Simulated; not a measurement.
Crystal: CrAgS2.

```
CELL_PARAMETERS angstrom
1.74870 1.00961 6.82700
-1.74870 1.00961 6.82700
0.00000 -2.01922 6.82700
ATOMIC_POSITIONS crystal
Ag 0.84400 0.84400 0.84400
Cr 0.00000 0.00000 0.00000
S 0.26590 0.26590 0.26590
S 0.72870 0.72870 0.72870
```

Base run:

* Program: an electronic-structure code
* Functional: HSE03
* Potentials or basis: built-in PAW
* Cutoff: 420 eV (not typed: the program's choice for these potentials)
* k mesh: 5 × 5 × 5
* Occupations: fermi-dirac, width 0.05 eV
* Spin: collinear spin, ferromagnetic start
* Starting moments: [0.0, 3.0, 0.0, 0.0] μB

Its results: band gap on the k mesh 1.68 eV, indirect (least direct gap 2.18 eV); pressure 1.4 GPa; net moment 3.00 μB per cell; site moments Ag -0.00; Cr +2.83; S -0.06, -0.09 μB; largest force 0.531 eV/Å.

Q: The run is repeated on the same cell with these changes: functional from HSE03 to HSEsol. What comes out?

A: Band gap on the k mesh 1.76 eV, indirect (least direct gap 2.28 eV); pressure -2.1 GPa; net moment 3.00 μB per cell; site moments Ag -0.00; Cr +2.83; S -0.06, -0.10 μB; largest force 0.551 eV/Å.

Caveats: the magnetic or orbital state may not be the lowest; the k mesh misses the band edges, so the gap on the mesh is wider than the one along the path; a cell with one magnetic atom can't hold antiferromagnetic order, which such compounds often take; the PAW data sets come from PBE, with cores solved anew for the run's functional, which leaves a small shift of forces and pressure; the thresholds are loose for stress.

Wall times with 4 atoms in the input: HSEsol band structure, 9.9 min; HSE03 band structure, 10 min. They ran on 2 threads of Intel Xeon 6975P-C (Granite Rapids). Launch command: `dft run input.yaml --threads 2 --pin off --max-ram 5632MiB --backend cpu --events-out ev --progress --plain --runs-dir out`. Each time covers all that its run computed. The hosts were shared, so the times are rough. The program was a development build.
